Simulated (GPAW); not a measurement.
Runs of GPAW 26.7.0 on HfS2. The structure is trigonal, space group P-3m1 (No. 164). Conventional cell: a = 3.640 Å, b = 3.640 Å, c = 6.056 Å, α = 90.00°, β = 90.00°, γ = 120.00°. Hf (site symmetry -3m) has 6 S at 2.54 Å as nearest neighbours. S (site symmetry 3m) has 3 Hf at 2.54 Å as nearest neighbours. The cell is a database's computed one.

```csv
task,level,cell,smearing,optimizer,fmax,max steps,convergence,gap on the mesh (eV),pressure (GPa),relaxed volume (Å³/atom),largest force (eV/Å)
relaxation of cell and atoms,PBE+D3(BJ),relaxed,fermi-dirac 0.05 eV,FIRE,0.05 eV/Å,40,density=1e-05 forces=0.0001,0.88,-0.2,21.70,0.03
relaxation of cell and atoms,PBE+D4,relaxed,fermi-dirac 0.05 eV,FIRE,0.01 eV/Å,60,density=1e-05 forces=0.0001,(a),0.0,22.11,-
single point,PBE,as given,gaussian 0.02 eV,-,-,-,-,1.21,2.0,-,0.24
single point,PBE,as given,gaussian 0.028 eV,-,-,-,-,1.21,2.0,-,0.24
single point,PBE,as given,gaussian 0.014 eV,-,-,-,-,1.21,2.0,-,0.24
```

Alike in all rows: potentials or basis GPAW PAW data sets (gpaw-data 1.2.1), pw; no spin polarisation; k mesh 8 × 8 × 5; cutoff (eV) 600.

Problem. Fill in the values left out.

Solution. (a) 0.99.

Caveats: spin-orbit coupling is left out, which moves the levels of the heavy elements; an odd mesh through Γ misses points on the zone boundary, where band edges often lie; this functional lacks dispersion, which binds the layers, so the pressure and a relaxed spacing across them are unreliable (some runs); the real-space grid changes only in steps as the cell moves (some runs).

A k mesh can miss the band edges, and the runs leave out spin-orbit coupling on Hf.

Wall time of the runs with 3 atoms in the input: PBE single point (3 runs), 35 to 36 s each; PBE+D3(BJ) cell relaxation, 7.6 min; PBE+D4 cell relaxation, 22 min. They ran on one thread of Arm Neoverse V2. This isn't a like-for-like benchmark. The hosts were shared, so the times are rough.
